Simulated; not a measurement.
# Ba: the effect of functional

Crystal: Ba.

```
Ba
1.0
    -2.50650    2.50650    2.50650
     2.50650   -2.50650    2.50650
     2.50650    2.50650   -2.50650
Ba
1
Direct
  0.00000 0.00000 0.00000
```

Alike in all runs:

* Program: an electronic-structure code
* Task: band structure
* Potentials or basis: all-electron LAPW, scalar-relativistic
* Cutoff: 74 eV (chosen from the basis error)
* Basis error allowed: 0.001 eV/atom
* k mesh: 8 × 8 × 8
* Occupations: fermi-dirac, width 0.05 eV
* Spin: no spin polarisation

Q: One run gave: pressure -0.7 GPa. Which functional did it use?
A. PBE
B. LDA
C. PBEsol
D. r2SCAN

A: C.

```tsv
functional	pressure (GPa)
PBEsol	-0.7
LDA	-1.3
r2SCAN	0.3
PBE	0.0
```

Timing: 4 timed runs behind this needed 2.2 to 3.3 s of wall time each, on one thread of Intel Xeon Platinum 8488C (Sapphire Rapids). The hosts were shared, so the times are rough. The program was a development build.
